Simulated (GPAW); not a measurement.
# BaAl4 (I4/mmm) in GPAW: settings compared

Aim: see how the results for BaAl4 move with the level of theory and the settings. Levels: PBEsol, WC. Tasks: band structure.

All numbers are computed with GPAW 26.7.0; they aren't measurements. Logs are shortened: lines on timing, memory, paths and dates and some standing lists are left out, and cuts for length are marked. The log counts tension as positive stress, the text compression.

## Step 1: Starting point

The structure is tetragonal, space group I4/mmm (No. 139). Conventional cell: a = 4.563 Å, b = 4.563 Å, c = 11.355 Å, α = 90.00°, β = 90.00°, γ = 90.00°. Around Ba (site symmetry 4/mmm) lie 16 Al at 3.50 to 3.64 Å. Around Al (site symmetry 4mm) lie 5 Al at 2.72 Å. Around Al (site symmetry -4m2) lie 4 Al at 2.72 Å.

The cell comes from a database or a generator and needn't be the stable form of this composition.

## Step 2: Band structure, PBEsol, spin-orbit coupling, no magnetisation

Contents of run.py:

```python
import numpy as np
from ase.dft.bandgap import bandgap
from ase.io import read, write
from ase.units import GPa
from gpaw import GPAW, PW, setup_paths
from gpaw.spinorbit import soc_eigenstates

setup_paths.insert(0, '.')

atoms = read('BaAl4.cif')

calc = GPAW(mode=PW(600),
            xc='PBEsol',
            kpts={'size': (5, 5, 5), 'gamma': True},
            occupations={'name': 'fermi-dirac', 'width': 0.05},
            nbands=23,
            convergence={'density': 1e-05, 'energy': 1e-05},
            maxiter=150,
            txt='gpaw.txt')
atoms.calc = calc
energy = atoms.get_potential_energy()
forces = atoms.get_forces()
stress = atoms.get_stress()
calc.write('gs.gpw')
write('result.traj', atoms)
print(f'Energy: {energy:.6f} eV')
print('Forces (eV/A):')
print(forces.round(4))
print('Stress (GPa):', (stress / GPa).round(3))
print('Fermi level:', round(calc.get_fermi_level(), 4), 'eV')
print(f'Gap: {bandgap(calc)[0]:.4f} eV, direct: {bandgap(calc, direct=True)[0]:.4f} eV')

path = atoms.cell.bandpath('GXYSGZS1NPY1Z,XP', npoints=100, eps=1e-4)
bs_calc = calc.fixed_density(kpts=path, symmetry='off', nbands=42,
                             convergence={'bands': 'CBM+6.0', 'eigenstates': 1e-6}, txt='bands.txt')
bs = bs_calc.band_structure()
bs.write('bs.json')
print(f'Gap on the path: {bandgap(bs_calc)[0]:.4f} eV')

soc = soc_eigenstates(bs_calc, theta=90, phi=45)
np.savetxt('soc_bands.dat', soc.eigenvalues(), fmt='%.4f')
mesh = soc_eigenstates('gs.gpw', theta=90, phi=45)
np.savetxt('soc_mesh.dat', mesh.eigenvalues(), fmt='%.4f')
print('Fermi level with spin-orbit coupling:', round(mesh.fermi_level, 4), 'eV')
```

Contents of BaAl4.cif:

```cif
data_BaAl4
_cell_length_a 6.53041157
_cell_length_b 6.53041157
_cell_length_c 6.53041157
_cell_angle_alpha 139.10028743
_cell_angle_beta 139.10028743
_cell_angle_gamma 59.22196684
_space_group_name_H-M_alt 'P1'
_space_group_name_Hall 'P 1'
_space_group_IT_number 1
loop_
_space_group_symop_operation_xyz
'x,y,z'
loop_
_atom_site_label
_atom_site_type_symbol
_atom_site_symmetry_multiplicity
_atom_site_Wyckoff_symbol
_atom_site_fract_x
_atom_site_fract_y
_atom_site_fract_z
_atom_site_occupancy
Ba1 Ba 1 a 0.0000000000 0.0000000000 0.0000000000 1
Al1 Al 1 a 0.6199398800 0.6199398800 0.0000000000 1
Al2 Al 1 a 0.3800601200 0.3800601200 0.0000000000 1
Al3 Al 1 a 0.7500000000 0.2500000000 0.5000000000 1
Al4 Al 1 a 0.2500000000 0.7500000000 0.5000000000 1
```

Potentials or basis: PAW data sets generated in the run's folder for this functional, pw.

Launch:

```bash
> gpaw-setup -f PBEsol Al Ba
> OMP_NUM_THREADS=1 python run.py
```

gpaw.txt:

```text
__  _  _
 | _ |_)|_||  |
 |__||  | ||/\| - 26.7.0

Input parameters:
  mode=PW(ecut=600.0),
  convergence={'density': 1e-05, 'energy': 1e-05},
  kpts=MonkhorstPack(size=(5, 5, 5), gamma=True),
  maxiter=150,
  nbands=23,
  occupations=Occupations(name='fermi-dirac', width=0.05),
  xc=XC(name='PBEsol')

Diagonalizing LCAO Hamiltonian
Converting LCAO to pw mode

             Al

               Al        Al
                  Al
       Ba

Atoms  # Å, Bohr magnetons
|   | symbol |        x |         y |        z |    initial magnetic moments |
|---|--------|----------|-----------|----------|-----------------------------|
| 0 |     Ba | 0.000000 |  0.000000 | 0.000000 | ( 0.0000,  0.0000,  0.0000) |
| 1 |     Al | 6.120116 |  3.478262 | 0.000000 | ( 0.0000,  0.0000,  0.0000) |
| 2 |     Al | 3.751996 |  2.132382 | 0.000000 | ( 0.0000,  0.0000,  0.0000) |
| 3 |     Al | 3.265206 | -0.000000 | 1.613366 | ( 0.0000,  0.0000,  0.0000) |
| 4 |     Al | 1.670850 |  2.805322 | 1.613366 | ( 0.0000,  0.0000,  0.0000) |

Unit cell  # Å
| periodic |         x |         y |        z |  lengths |     angles |
|----------|-----------|-----------|----------|----------|------------|
|      yes |  6.530412 |  0.000000 | 0.000000 | 6.530412 | 139.100287 |
|      yes |  3.341700 |  5.610643 | 0.000000 | 6.530412 | 139.100287 |
|      yes | -4.936056 | -2.805322 | 3.226732 | 6.530412 |  59.221967 |

Number of symmetries: 16
Symmetry operations  # r_c * U_cc + t_c -> r_c
|    | kind |            matrix            |
|----|------|------------------------------|
|  0 |  σ   |  1, 1, 1,  0, 0,-1,  0,-1, 0 |
|  1 |  C4  |  1, 1, 1,  0, 0,-1, -1, 0, 0 |
|  2 |  E   |  1, 0, 0,  0, 1, 0,  0, 0, 1 |
|  3 |  σ   |  1, 0, 0,  0, 1, 0, -1,-1,-1 |
|  4 |  σ   |  0, 1, 0,  1, 0, 0,  0, 0, 1 |
|  5 |  C2  |  0, 1, 0,  1, 0, 0, -1,-1,-1 |
|  6 |  C2  |  0, 0, 1, -1,-1,-1,  1, 0, 0 |
|  7 |  S4  |  0, 0, 1, -1,-1,-1,  0, 1, 0 |
|  8 |  C4  |  0, 0,-1,  1, 1, 1,  0,-1, 0 |
|  9 |  σ   |  0, 0,-1,  1, 1, 1, -1, 0, 0 |
| 10 |  σ   |  0,-1, 0, -1, 0, 0,  1, 1, 1 |
| 11 |  C2  |  0,-1, 0, -1, 0, 0,  0, 0,-1 |
| 12 |  C2  | -1, 0, 0,  0,-1, 0,  1, 1, 1 |
| 13 |  i   | -1, 0, 0,  0,-1, 0,  0, 0,-1 |
| 14 |  S4  | -1,-1,-1,  0, 0, 1,  1, 0, 0 |
| 15 |  C2  | -1,-1,-1,  0, 0, 1,  0, 1, 0 |

BZ-sampling:
  Number of BZ points: 125
  Number of IBZ points: 18

  Monkhorst-Pack size: [5, 5, 5]
  Monkhorst-Pack shift: [0, 0, 0]

K-points  # in reciprocal-cell coordinates
|     |                                coordinates |     weight |
|-----|--------------------------------------------|------------|
|   0 | (  0.00000000,   0.00000000,   0.00000000) | 0.00800000 |
|   1 | (  0.20000000,  -0.20000000,   0.00000000) | 0.03200000 |
|   2 | (  0.20000000,  -0.20000000,   0.20000000) | 0.03200000 |
|   3 | (  0.20000000,   0.00000000,   0.00000000) | 0.06400000 |
|   4 | (  0.20000000,   0.20000000,  -0.20000000) | 0.01600000 |
|   5 | (  0.40000000,  -0.40000000,   0.00000000) | 0.03200000 |
|   6 | (  0.40000000,  -0.40000000,   0.20000000) | 0.06400000 |
|   7 | (  0.40000000,  -0.40000000,   0.40000000) | 0.03200000 |
|   8 | (  0.40000000,  -0.20000000,   0.00000000) | 0.12800000 |
|   9 | (  0.40000000,  -0.20000000,   0.20000000) | 0.06400000 |
| ... |                                            |            |
|  17 | (  0.40000000,   0.40000000,   0.40000000) | 0.06400000 |

Plane wave coefficients: 3960
Cutoff: 600.0 eV

Spin-components: 1 (collinear spins)
Bands:           23
Projectors:      26
Spin-degeneracy: 2
Datatype:        complex128

Parallelization:
  kpt:    1
  domain: 1
  band:   1

Density:
  Valence electrons: 22.0
  Components: 1
  Grid points: [40 40 40]
  Charge: 0.0  # |e|

Potential:
  Grid points: [40 40 40]

species:
  Ba:
    name:    Barium
    Z:       56.0
    valence: 10
    core:    46
    charge:  0.0  # [|e|]
    compensation charges:
      type: gauss
      rc: 0.37  # [Å]
      lmax: 2
    cutoffs:
      filter: 2.06  # [Å]
      core: 2.33  # [Å]
    projectors
    | kind |    occ | energy [eV] | rcut [Å] |
    |------|--------|-------------|----------|
    |   5s |  2.000 |     -33.673 |    1.164 |
    |   6s |  2.000 |      -3.245 |    1.164 |
    |   5p |  6.000 |     -18.749 |    1.164 |
    |    p |        |       0.000 |    1.164 |
    |    d |        |       0.000 |    1.164 |
    |    d |        |      27.211 |    1.164 |

    Using partial waves for Ba as LCAO basis

  Al:
    name:    Aluminium
    Z:       13.0
    valence: 3
    core:    10
    charge:  0.0  # [|e|]
    compensation charges:
      type: gauss
      rc: 0.34  # [Å]
      lmax: 2
    cutoffs:
      filter: 1.91  # [Å]
      core: 2.36  # [Å]
    projectors
    | kind |    occ | energy [eV] | rcut [Å] |
    |------|--------|-------------|----------|
    |   3s |  2.000 |      -7.715 |    1.085 |
    |   3p |  1.000 |      -2.689 |    1.085 |
    |    s |        |      19.497 |    1.085 |
    |    p |        |      24.522 |    1.085 |
    |    d |        |       0.000 |    1.085 |

    Using partial waves for Al as LCAO basis

Reference energy: -247551.238935  # eV

eigensolver:
  PPCG
  Converge bands: occupied
  niter=2

density mixing:
  MSR1-Mixer
  Pratt-step length: 0.05
  Maximum mixing coefficient: 0.75
  Old densities: 10
  SVD Regularization: 0.005
  Good broyden scale: 1.0
  Trust region scale: 1.0
  Backstep threshold: 4.0
  History deletion threshold: 6.0
  Fourier metric: weight=20.0, sigma=0.015

occupation numbers:
  Fermi-Dirac:
    width: 0.0500  # eV

poisson solver:
  ecut: 4800.0  # eV

xc functional:
  name: PBEsol with 2 nearest neighbor stencil

convergence criteria:
- Maximum integral of absolute [dens]ity change: 1e-05 electrons / valence electron
- Maximum [total energy] change in last 3 cyles: 1e-05 eV / valence electron
- Maximum integral of absolute [eigenst]ate change: 4e-08 eV^2 / valence electron
maximum number of iterations: 150

SCF iterations
|iter     | |      energy | eigst |  dens |
|---------|-|-------------|-------|-------|
|iter:   1| |  -19.912588 | -0.28 |       |
|iter:   2| |  -19.873450 | -2.34 | -1.05 |
|iter:   3| |  -19.681948 | -2.32 | -1.08 |
|iter:   4| |  -19.647496 | -2.97 | -1.50 |
|iter:   5| |  -19.644261 | -4.18 | -2.06 |
|iter:   6| |  -19.644227 | -5.31 | -2.52 |
|iter:   7| |  -19.644234c| -7.08 | -3.30 |
|iter:   8| |  -19.644234c| -8.40c| -3.82 |
|iter:   9| |  -19.644234c| -9.11c| -4.97 |
|iter:  10| |  -19.644234c| -9.80c| -5.52c|

Converged in 10 steps
Energy contributions relative to reference atoms: (reference = -247551.238935)

Energy contributions:
  Kinetic:          19.011077
  Coulomb:         -11.025397
  Zero:             -0.065844
  External:          0.000000
  Xc:              -27.555707
  Entropy:          -0.016728
  Spinorbit:         0.000000
  ----------------------------
  Free energy:     -19.652598
  Extrapolated:    -19.644234

dipole moment: (-12.848221, -7.302064, -30.585848)  # |e|*Ang

Fermi level: 6.336
Eigenvalues  # (at kpt = [0.000, 0.000, 0.000])
| band index |      eig [eV] | occ [0-2] |
|------------|---------------|-----------|
|          0 |       -21.279 |     2.000 |
|        ... |               |           |
|          3 |        -6.518 |     2.000 |
|          4 |        -2.466 |     2.000 |
|          5 |         2.199 |     2.000 |
|          6 |         2.369 |     2.000 |
|          7 |         4.100 |     2.000 |
|          8 |         4.100 |     2.000 |
[... 8 lines left out ...]
|         17 |        11.136 |     0.000 |
|         18 |        11.136 |     0.000 |
|        ... |               |           |
|         22 |        13.515 |     0.000 |

No gap
No difference between direct/indirect transitions

Forces  # eV/Ang
|        x |        y |        z |
|----------|----------|----------|
| -0.00000 |  0.00000 | -0.00000 |  # Ba   0
| -0.04808 | -0.02733 |  0.00000 |  # Al   1
|  0.04808 |  0.02733 |  0.00000 |  # Al   2
| -0.00000 |  0.00000 |  0.00000 |  # Al   3
|  0.00000 |  0.00000 | -0.00000 |  # Al   4

Stress tensor  # eV/Ang^3
|         x |         y |        z |
|-----------|-----------|----------|
|  0.007655 | -0.000305 | 0.000000 |
| -0.000305 |  0.008019 | 0.000000 |
|  0.000000 |  0.000000 | 0.008193 |

# Writing to gs.gpw (mode='')
```

Wall time 3.1 min (1 thread of AMD EPYC 7B13 (Zen 3), shared host); peak memory 0.72 GiB.

What came out:

* Free energy: -19.6526 eV
* Pressure: -1.3 GPa
* Largest force: 0.055 eV/Å
* Band gap along the path: none (metal or under the smearing width)

Forces in eV/Å, atoms in the order of the input:
```
Ba   0.000  0.000  0.000
Al  -0.048 -0.027  0.000
Al   0.048  0.027  0.000
Al   0.000  0.000  0.000
Al   0.000  0.000  0.000
```

Levels at the corners of the path, in eV from the Fermi level:
| point | band 20 | band 21 | band 22 | band 23 | band 24 | band 25 |
| --- | --- | --- | --- | --- | --- | --- |
| Γ | -1.59 | -0.52 | -0.52 | 0.67 | 0.67 | 0.80 |
| X | -1.86 | -1.45 | -1.45 | 1.05 | 1.05 | 1.99 |
| Y | -1.77 | -1.54 | -1.54 | 0.91 | 0.91 | 2.06 |
| S | -1.18 | -0.06 | -0.06 | 0.17 | 0.17 | 0.87 |
| Γ | -1.59 | -0.52 | -0.52 | 0.67 | 0.67 | 0.80 |
| Z | -0.36 | -0.21 | -0.21 | 0.89 | 0.89 | 0.92 |
| S1 | -1.18 | -0.06 | -0.06 | 0.17 | 0.17 | 0.87 |
| N | -0.42 | -0.37 | -0.37 | -0.15 | -0.15 | 0.98 |
| P | -1.69 | -1.58 | -1.58 | 0.06 | 0.06 | 2.57 |
| Y1 | -1.77 | -1.54 | -1.54 | 0.91 | 0.91 | 2.06 |
| Z | -0.36 | -0.21 | -0.21 | 0.89 | 0.89 | 0.92 |
| X | -1.86 | -1.45 | -1.45 | 1.05 | 1.05 | 1.99 |
| P | -1.69 | -1.58 | -1.58 | 0.06 | 0.06 | 2.57 |

Caveat: the k mesh is coarse (spacing up to 0.39 Å⁻¹), so the values aren't converged; spin-orbit coupling was added after a scalar SCF, so levels and gaps hold it while energy, forces, pressure and moments don't; this program's spin-orbit splittings come out too wide for heavy elements.

## Step 3: Band structure, WC, spin-orbit coupling, no magnetisation

Changes to run.py since step 2:

```diff
@@ -2,3 +2,4 @@
 from ase.dft.bandgap import bandgap
-from ase.io import read, write
+from ase.io import write
+from ase.spacegroup import crystal
 from ase.units import GPa
@@ -9,6 +10,15 @@
 
-atoms = read('BaAl4.cif')
+# Ba 2a
+# Al 4e
+# Al 4d
+atoms = crystal(['Ba', 'Al', 'Al'],
+                basis=[[0.0, 0.0, 0.0],
+                       [0.5, 0.5, 0.11993988],
+                       [0.0, 0.5, 0.25]],
+                spacegroup=139, setting=1,  # I4/mmm
+                cellpar=[4.56328831, 4.56328831, 11.3550826, 90.0, 90.0, 90.0],
+                primitive_cell=True)
 
 calc = GPAW(mode=PW(600),
-            xc='PBEsol',
+            xc='WC',
             kpts={'size': (5, 5, 5), 'gamma': True},
@@ -32,3 +42,3 @@
 
-path = atoms.cell.bandpath('GXYSGZS1NPY1Z,XP', npoints=100, eps=1e-4)
+path = atoms.cell.bandpath('GXYSGZS1NPY1Z,XP', npoints=80, eps=1e-4)
 bs_calc = calc.fixed_density(kpts=path, symmetry='off', nbands=42,
@@ -39,5 +49,5 @@
 
-soc = soc_eigenstates(bs_calc, theta=90, phi=45)
+soc = soc_eigenstates(bs_calc, theta=54.7, phi=45)
 np.savetxt('soc_bands.dat', soc.eigenvalues(), fmt='%.4f')
-mesh = soc_eigenstates('gs.gpw', theta=90, phi=45)
+mesh = soc_eigenstates('gs.gpw', theta=54.7, phi=45)
 np.savetxt('soc_mesh.dat', mesh.eigenvalues(), fmt='%.4f')
```

Potentials or basis: PAW data sets generated in the run's folder for this functional, pw.

Launch:

```bash
> gpaw-setup -f WC Al Ba
> OMP_NUM_THREADS=1 python run.py
```

gpaw.txt:

```text
__  _  _
 | _ |_)|_||  |
 |__||  | ||/\| - 26.7.0

Input parameters:
  mode=PW(ecut=600.0),
  convergence={'density': 1e-05, 'energy': 1e-05},
  kpts=MonkhorstPack(size=(5, 5, 5), gamma=True),
  maxiter=150,
  nbands=23,
  occupations=Occupations(name='fermi-dirac', width=0.05),
  xc=XC(name='WC')

Diagonalizing LCAO Hamiltonian
Converting LCAO to pw mode

       Al

       AlAl

            Al

       Ba

Atoms  # Å, Bohr magnetons
|   | symbol |        x |        y |        z |    initial magnetic moments |
|---|--------|----------|----------|----------|-----------------------------|
| 0 |     Ba | 0.000000 | 0.000000 | 0.000000 | ( 0.0000,  0.0000,  0.0000) |
| 1 |     Al | 0.000000 | 0.000000 | 7.039469 | ( 0.0000,  0.0000,  0.0000) |
[... 174 lines left out ...]
|iter:   9| |  -19.507677c| -9.30c| -4.96 |
|iter:  10| |  -19.507677c|-10.03c| -5.51c|

Converged in 10 steps
Energy contributions relative to reference atoms: (reference = -247645.396360)

Energy contributions:
  Kinetic:          18.766947
  Coulomb:         -10.931179
  Zero:             -0.061797
  External:          0.000000
  Xc:              -27.273208
  Entropy:          -0.016881
  Spinorbit:         0.000000
  ----------------------------
  Free energy:     -19.516118
  Extrapolated:    -19.507677

dipole moment: (-21.622546, -21.622546, -14.765692)  # |e|*Ang

Fermi level: 6.334
Eigenvalues  # (at kpt = [0.000, 0.000, 0.000])
| band index |      eig [eV] | occ [0-2] |
|------------|---------------|-----------|
|          0 |       -21.314 |     2.000 |
|        ... |               |           |
|          3 |        -6.545 |     2.000 |
|          4 |        -2.468 |     2.000 |
|          5 |         2.190 |     2.000 |
|          6 |         2.367 |     2.000 |
|          7 |         4.100 |     2.000 |
|          8 |         4.100 |     2.000 |
[... 8 lines left out ...]
|         17 |        11.120 |     0.000 |
|         18 |        11.120 |     0.000 |
|        ... |               |           |
|         22 |        13.500 |     0.000 |

No gap
No difference between direct/indirect transitions

Forces  # eV/Ang
|       x |        y |        z |
|---------|----------|----------|
| 0.00000 |  0.00000 |  0.00000 |  # Ba   0
| 0.00000 |  0.00000 | -0.05535 |  # Al   1
| 0.00000 |  0.00000 |  0.05535 |  # Al   2
| 0.00000 | -0.00000 |  0.00000 |  # Al   3
| 0.00000 | -0.00000 |  0.00000 |  # Al   4

Stress tensor  # eV/Ang^3
|         x |         y |         z |
|-----------|-----------|-----------|
|  0.007199 | -0.000000 |  0.000000 |
| -0.000000 |  0.007199 | -0.000000 |
|  0.000000 | -0.000000 |  0.006811 |

# Writing to gs.gpw (mode='')
```

It took 2.7 min on 1 thread of AMD EPYC 7B13 (Zen 3), shared host; peak memory 0.64 GiB.

Results:

```yaml
Free_energy: -19.5161 eV
Pressure: -1.1 GPa
Largest_force: 0.055 eV/Å
Band_gap_along_the_path: none (metal or under the smearing width)
```

Forces in eV/Å, atoms in the order of the input:
```
Ba   0.000  0.000  0.000
Al   0.000  0.000 -0.055
Al   0.000  0.000  0.055
Al   0.000  0.000  0.000
Al   0.000  0.000  0.000
```

Levels at the corners of the path, in eV from the Fermi level:
| point | band 20 | band 21 | band 22 | band 23 | band 24 | band 25 |
| --- | --- | --- | --- | --- | --- | --- |
| Γ | -1.60 | -0.52 | -0.52 | 0.67 | 0.67 | 0.80 |
| X | -1.86 | -1.45 | -1.45 | 1.05 | 1.05 | 1.99 |
| Y | -1.77 | -1.55 | -1.55 | 0.91 | 0.91 | 2.07 |
| S | -1.18 | -0.07 | -0.07 | 0.17 | 0.17 | 0.87 |
| Γ | -1.60 | -0.52 | -0.52 | 0.67 | 0.67 | 0.80 |
| Z | -0.36 | -0.19 | -0.19 | 0.89 | 0.89 | 0.91 |
| S1 | -1.18 | -0.07 | -0.07 | 0.17 | 0.17 | 0.87 |
| N | -0.42 | -0.37 | -0.37 | -0.15 | -0.15 | 0.97 |
| P | -1.69 | -1.58 | -1.58 | 0.07 | 0.07 | 2.57 |
| Y1 | -1.77 | -1.55 | -1.55 | 0.91 | 0.91 | 2.07 |
| Z | -0.36 | -0.19 | -0.19 | 0.89 | 0.89 | 0.91 |
| X | -1.86 | -1.45 | -1.45 | 1.05 | 1.05 | 1.99 |
| P | -1.69 | -1.58 | -1.58 | 0.07 | 0.07 | 2.57 |

Caveat: the k mesh is coarse (spacing up to 0.39 Å⁻¹), so the values aren't converged; spin-orbit coupling was added after a scalar SCF, so levels and gaps hold it while energy, forces, pressure and moments don't; this program's spin-orbit splittings come out too wide for heavy elements.
